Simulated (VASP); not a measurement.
Wanted: the native input for a VASP 6.6.1 run.

* Task: single point
* Functional: PBE
* Potentials or basis: VASP PAW PBE potentials, release 64 (Rh_pv, Fe, N)
* Cutoff: 520 eV
* k mesh: 7 × 7 × 7
* Occupations: fermi-dirac, width 0.05 eV
* Spin: collinear spin, ferromagnetic start
* Starting moments: [0.6, 3.0, 3.0, 3.0, 0.0] μB
* Further INCAR settings: ALGO = Normal; EDIFF = 1e-07; NBANDS = 34

The structure of Fe3RhN lies in POSCAR:

```
Fe3RhN
1.0
    3.8394358033      0.0000000000      0.0000000000
    0.0000000000      3.8394358033      0.0000000000
    0.0000000000      0.0000000000      3.8394358033
Rh Fe N
1 3 1
Direct
    0.0101610000     -0.0062700000      0.0009660000
    0.4999490000      0.0107470000      0.5074480000
    0.5012370000      0.4895570000      0.0011950000
   -0.0052000000      0.4918380000      0.4945570000
    0.5049970000      0.4955380000      0.5023050000
```

The cell comes from a database or a generator and needn't be the stable form of this composition.

The cell isn't the ideal one: atoms moved at random, drawn with an rms of 0.05 Å.

The input as run:

INCAR

```
SYSTEM = Fe3RhN
  PREC = Accurate
  ENCUT = 520
  EDIFF = 1E-7
  ISMEAR = -1
  SIGMA = 0.05
  LREAL = .FALSE.
  LASPH = .TRUE.
  NELM = 100
  ALGO = Normal
  ISIF = 2
  LWAVE = .FALSE.
  LCHARG = .FALSE.
  ISPIN = 2
  MAGMOM = 0.6 3 3 3 0
  LORBIT = 11
  LMAXMIX = 4
  GGA = PE
  NBANDS = 34
```

KPOINTS

```
regular mesh
0
G
  7 7 7
  0 0 0
```

Potentials or basis: VASP PAW PBE potentials, release 64 (Rh_pv, Fe, N).

The run is started by

```sh
$ cat potpaw_PBE.64/Rh_pv/POTCAR potpaw_PBE.64/Fe/POTCAR potpaw_PBE.64/N/POTCAR > POTCAR
$ mpirun -np 1 vasp_std > vasp.out
```

It gave:

```yaml
Pressure: 0.6 GPa
Largest_force: 1.479 eV/Å
Band_gap_on_the_k_mesh: none (metal or under the smearing width)
Net_moment: 8.63 μB per cell
Site_moments: Rh +0.95; Fe +2.55, +2.56; N +0.02 μB
Valence_electrons_inside_the_program's_atomic_spheres: Rh 13.76; Fe 7.24, 7.23; N 3.77
```

Caveat: only a ferromagnetic start was run, and an antiferromagnetic order may lie lower in energy.

Wall time 18 min on 1 thread of Intel(R) Xeon(R) Platinum 8488C (Sapphire Rapids) (shared host), peak memory 0.56 GiB.
